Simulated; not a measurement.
Write the native input for the program that does the following.

* Task: relaxation of cell and atoms
* Functional: PBE
* Dispersion: D4
* Potentials or basis: built-in PAW
* Cutoff: 420 eV (not typed: the program's choice for these potentials)
* k mesh: 9 × 9 × 9
* Occupations: fermi-dirac, width 0.05 eV
* Spin: collinear spin, ferromagnetic start
* Starting moments: [7.0, 0.0, 0.0, 1.0, 1.0] μB

EuNi2As2:

```
Eu As Ni
1.0
    -2.04372    2.04372    5.06339
     2.04372   -2.04372    5.06339
     2.04372    2.04372   -5.06339
Eu As Ni
1 2 2
Direct
  0.00000 0.00000 0.00000
  0.36460 0.36460 0.00000
  0.63540 0.63540 0.00000
  0.25000 0.75000 0.50000
  0.75000 0.25000 0.50000
```

The cell is a database's computed one.

One way to write it, as run:

input.yaml

```yaml
crystal:
  lattice:
    - [-2.0437191904, 2.0437191904, 5.0633895075]
    - [2.0437191904, -2.0437191904, 5.0633895075]
    - [2.0437191904, 2.0437191904, -5.0633895075]
  atoms:
    - { symbol: Eu, position: [0.0, 0.0, 0.0], spin: 7.0 }
    - { symbol: As, position: [0.36459661, 0.36459661, 0.0] }
    - { symbol: As, position: [0.63540339, 0.63540339, 0.0] }
    - { symbol: Ni, position: [0.25, 0.75, 0.5], spin: 1.0 }
    - { symbol: Ni, position: [0.75, 0.25, 0.5], spin: 1.0 }
hamiltonian:
  xc: pbe
  pseudopotentials: { kind: paw }
  dispersion: d4
magnetization:
  spin_polarized: true
kpoints:
  mp_grid: { grid: [9, 9, 9] }
scf:
  occupations: { method: fermi_dirac, width: 0.05 }
output:
  forces: true
  stress: true
relax:
  f_tol: 0.01
  max_steps: 40
  cell: { stress_tol: 0.05 }
```

Potentials or basis: built-in PAW.

Launch:

```console
$ dft run input.yaml --threads 2 --pin off --max-ram 5632MiB --backend cpu --events-out ev --progress --plain --runs-dir out
```

Results of the run:

| Property | Result |
| --- | --- |
| Relaxed volume | 16.49 Å³/atom |
| Relaxed cell | a = 5.771 Å, b = 5.771 Å, c = 5.771 Å, α = 138.83°, β = 138.83°, γ = 59.64° |
| Space group after relaxing (to 0.05 Å) | I4/mmm (No. 139) |
| Energy gained by relaxing | 5.0 meV/atom |
| Ionic steps | 6 |
| Pressure after relaxing | 0.0 GPa |
| Net moment | 6.77 μB per cell |
| Absolute moment | 6.91 μB per cell |
| Site moments | Eu +6.65; As -0.01; Ni -0.01 μB |

Caveat: the plane-wave basis is chosen anew once the cell has moved, so the energies of steps on either side of that aren't comparable; without U or exact exchange the f levels are misplaced, which can close gaps and shift moments and volumes.

Wall time 85 s on 2 threads of Intel(R) Xeon(R) 6975P-C (Granite Rapids), with other jobs on the host, peak memory 0.83 GiB.
